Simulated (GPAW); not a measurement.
Runs of GPAW 26.7.0 on ZrSeS. Symmetry: P3m1, No. 156, trigonal system. Conventional cell: a = 3.750 Å, b = 3.750 Å, c = 6.235 Å, α = 90.00°, β = 90.00°, γ = 120.00°. Around Zr (site symmetry 3m) lie 3 S at 2.57 Å and 3 Se at 2.70 Å. Se (site symmetry 3m) has 3 Zr at 2.70 Å as nearest neighbours. S (site symmetry 3m) is surrounded by 3 Zr at 2.57 Å. The cell comes from a database or a generator and needn't be the stable form of this composition.

```csv
task,level,potentials or basis,k mesh,band path,band points,gap on the mesh (eV),V0 of scaled cells (Å³/atom),B0 (GPa)
equation of state,LDA,"the program's PAW data sets (release 1.2.1) made for this functional, pw",7 × 7 × 4,-,-,-,23.91,(b)
equation of state,PBEsol,"PAW data sets generated in the run's folder for this functional, pw",7 × 7 × 4,-,-,-,24.52,86
single point,TB-mBJ,"GPAW PAW data sets for LDA (gpaw-data 1.2.1), pw",8 × 8 × 4,-,-,(a),-,-
band structure,r2SCAN,"GPAW PAW data sets (gpaw-data 1.2.1), pw",7 × 7 × 4,"GMKGALHA,LM,KH",100,1.05,-,-
```

Alike in all rows: no spin polarisation; cell as given; cutoff (eV) 600; smearing fermi-dirac 0.05 eV.

Question: Estimate the missing entries.

Answer: (a) 1.14; (b) 92.

Caveats: the cell was scaled at fixed shape and fractional positions, which overstates the stiffness of a crystal with free parameters, most of all of layers and chains (some runs); the PAW data sets were made with another functional, which shifts forces and pressure a little (some runs); this functional lacks dispersion, which binds the layers, so the pressure and a relaxed spacing across them are unreliable (some runs); a model potential gives levels but no total energy (some runs).

A k mesh can miss the band edges, and the runs leave out spin-orbit coupling on Se, Zr.

Runs at the PBE level aren't shown here.

Wall-clock times with 3 atoms in the input: LDA equation of state, 3.4 min; PBEsol equation of state, 3.4 min; TB-mBJ single point, 3.8 min; r2SCAN band structure, 5.5 min. They ran on one thread of Arm Neoverse V2. This isn't a like-for-like benchmark. The hosts were shared with other jobs, which can slow a run.
